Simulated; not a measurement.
# Notes on InBi

```
CELL_PARAMETERS angstrom
4.96558 0.00000 0.00000
0.00000 4.96558 0.00000
0.00000 0.00000 4.84612
ATOMIC_POSITIONS crystal
In 0.00000 0.00000 0.00000
In 0.50000 0.50000 0.00000
Bi 0.00000 0.50000 0.39180
Bi 0.50000 0.00000 0.60820
```

The numbers come from plane-wave PAW DFT: PBE, no spin polarisation, 420 eV, 7×7×7 Γ-centred k points, fermi-dirac occupations (width 0.1 eV). Nothing was relaxed.

Task: Give the Bader charges.

Result: Bader charges in e: In +0.20, Bi -0.20. In the mean In gives up most and Bi takes most.

Task: Where is the largest force?

Result: The largest is on Bi3 (and as large on other atoms): 0.13 eV/Å, components (0.00, 0.00, 0.13). It makes 127° with the line to a nearest neighbour, In1 at 3.13 Å.

Task: What happens at the Fermi level?

Result: It is a metal, with about 0.93 states/eV a cell as the mean within 0.25 eV of the Fermi level, mostly Bi p (57 %), In p (26 %) and In s (12 %).

Task: Is it stable against the elements?

Result: 0.00 eV an atom against the elements' usual phases (free molecules for gases, crystals otherwise, with no correction for O₂ or N₂), too near zero to call. Relaxing would lower it.

Origin: a database entry at a rescaled volume.

Timing: the run behind this (4 atoms in its input) took 44 s of wall time on one thread (processor not recorded). The program was a development build.
